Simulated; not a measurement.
The system is ZrH2.

```
Zr H
1.0
     0.00000    2.40923    2.40923
     2.40923    0.00000    2.40923
     2.40923    2.40923    0.00000
Zr H
1 2
Direct
  0.00000 0.00000 0.00000
  0.25000 0.25000 0.25000
  0.75000 0.75000 0.75000
```

The cell is a database's computed one.

- Program: an electronic-structure code
- Task: single point
- Functional: PBEsol
- Potentials or basis: all-electron LAPW, scalar-relativistic
- Cutoff: 246 eV (chosen from the basis error)
- Basis error allowed: 0.001 eV/atom
- k mesh: 10 × 10 × 10
- Occupations: fermi-dirac, width 0.05 eV
- Spin: no spin polarisation

On this cell: pressure -4.6 GPa; largest force zero by symmetry; band gap on the k mesh none (metal or under the smearing width).

The same run follows on a disturbed copy (atoms moved at random, drawn with an rms of 0.05 Å):

```
CELL_PARAMETERS angstrom
0.00000 2.40923 2.40923
2.40923 0.00000 2.40923
2.40923 2.40923 0.00000
ATOMIC_POSITIONS crystal
Zr 0.00908 0.98906 0.99381
H 0.24951 0.25506 0.25032
H 0.75775 0.74957 0.73269
```

Q: What changes?

A: The energy (extrapolated to zero smearing) moves by +3.4 meV/atom; pressure -4.5 GPa; largest force 0.297 eV/Å; band gap on the k mesh none (metal or under the smearing width).

Forces in eV/Å, atoms in the order of the input:
```
Zr   0.198 -0.159  0.154
H   -0.247  0.027 -0.062
H    0.049  0.132 -0.092
```

Stress tensor (GPa, compression positive):
```
-4.48  0.10 -0.38
 0.10 -4.48 -1.21
-0.38 -1.21 -4.48
```

The runs don't all hold the same shells in valence.

Of two timed runs behind this (PBEsol single point; inputs of 3 atoms), the shorter took 3.2 s of wall time and the longer 48 s, on 2 threads of Arm Neoverse V2. Launch command: `dft run input.yaml --threads 2 --pin off --max-ram 8192MiB --backend cpu --events-out ev --progress --plain --runs-dir out`. The hosts were shared, and the program was a development build.
